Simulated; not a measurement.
# Na3Bi: structure and electronic properties

One table from this session's results is given with a row withheld; the runs are named, their logs left out.

The COD entry's cell or inner coordinates are ideal or old and differ from later refinements, so a difference from it is no clean test against experiment.

Computed with an electronic-structure code (DFT PBE, scalar-relativistic, plane waves, PAW, unless a step's input says otherwise).

### Starting point

It takes space group P6_3/mmc (No. 194, hexagonal). The conventional cell has a = 5.448 Å, b = 5.448 Å, c = 9.655 Å, α = 90.00°, β = 90.00°, γ = 120.00°. Na (site symmetry -6m2) has 3 Bi at 3.15 Å and 6 Na at 3.53 Å as nearest neighbours. Around Na (site symmetry 3m) lie 4 Bi at 3.22 to 3.53 Å and 7 Na at 3.22 to 3.53 Å. Around Bi (site symmetry -6m2) lie 11 Na at 3.15 to 3.53 Å.

Coordinates:

```cif
data_structure
_symmetry_space_group_name_H-M 'P 1'
_symmetry_Int_Tables_number 1
_cell_length_a 5.4480
_cell_length_b 5.4480
_cell_length_c 9.6550
_cell_angle_alpha 90.000
_cell_angle_beta 90.000
_cell_angle_gamma 120.000
_cell_volume 248.17
loop_
_atom_site_label
_atom_site_type_symbol
_atom_site_fract_x
_atom_site_fract_y
_atom_site_fract_z
_atom_site_occupancy
Na1 Na 0.00000 0.00000 0.25000 1
Na2 Na 0.00000 0.00000 0.75000 1
Na3 Na 0.33333 0.66667 0.58300 1
Na4 Na 0.66667 0.33333 0.08300 1
Na5 Na 0.33333 0.66667 0.91700 1
Na6 Na 0.66667 0.33333 0.41700 1
Bi1 Bi 0.33333 0.66667 0.25000 1
Bi2 Bi 0.66667 0.33333 0.75000 1
```

Source of the structure: the Crystallography Open Database.

Set-up of the first run:

(A quick probe on a coarse mesh, which set the mesh and smearing, is not shown.)

Contents of input.yaml:

```yaml
crystal:
  lattice:
    - [5.448, 0.0, 0.0]
    - [-2.724, 4.7181063998, 0.0]
    - [0.0, 0.0, 9.655]
  atoms:
    - { symbol: Na, position: [0.0, 0.0, 0.25] }
    - { symbol: Na, position: [0.0, 0.0, 0.75] }
    - { symbol: Na, position: [0.3333333333, 0.6666666667, 0.583] }
    - { symbol: Na, position: [0.6666666667, 0.3333333333, 0.083] }
    - { symbol: Na, position: [0.3333333333, 0.6666666667, 0.917] }
    - { symbol: Na, position: [0.6666666667, 0.3333333333, 0.417] }
    - { symbol: Bi, position: [0.3333333333, 0.6666666667, 0.25] }
    - { symbol: Bi, position: [0.6666666667, 0.3333333333, 0.75] }
basis:
  ecutwfc: 420
kpoints:
  mp_grid: { grid: [9, 9, 4] }
hamiltonian:
  xc: pbe
scf:
  occupations: { method: gaussian, width: 0.1 }
output:
  forces: true
  stress: true
  eigenvalues: true
relax:
  adjacent_minimum: "off"
  f_tol: 0.005
  max_steps: 80
  cell: { stress_tol: 0.05 }
```

Launch:

```bash
dft run input.yaml --threads 4 --pin off --max-ram 10240MiB --backend cpu --events-out ev --progress --plain --runs-dir out
```

Among the steps run: Full relaxation; Relaxing with PBEsol; The cell under PBE+D3(BJ); Relaxing with LDA.

One of the session's tables, all rows but one given; the rest of the session is left out.

It belongs to the step «Relaxed cells side by side». 

| functional | a (Å) | b (Å) | c (Å) | volume (Å³/atom) |
| --- | --- | --- | --- | --- |
| PBE | 5.477 | 5.477 | 9.747 | 31.65 |
| PBEsol | 5.411 | 5.411 | 9.631 | 30.53 |
| PBE+D3(BJ) | ? | ? | ? | ? |
| LDA | 5.307 | 5.307 | 9.437 | 28.77 |

**Question.** Estimate the row for PBE+D3(BJ).

The run gave: a (Å): 5.355; b (Å): 5.355; c (Å): 9.493; volume (Å³/atom): 29.47. In the column «a (Å)» it lies between LDA (5.307) and PBEsol (5.411).

Wall time of the runs with 8 atoms in the input, where recorded: PBEsol cell relaxation, 41 s; LDA cell relaxation, 53 s; PBE+D3(BJ) cell relaxation, 61 s. They ran on 4 threads of Intel Xeon at 2.7 GHz. The times give a sense of scale, and aren't a controlled comparison. The hosts were shared, so the times are rough. The program was a development build.
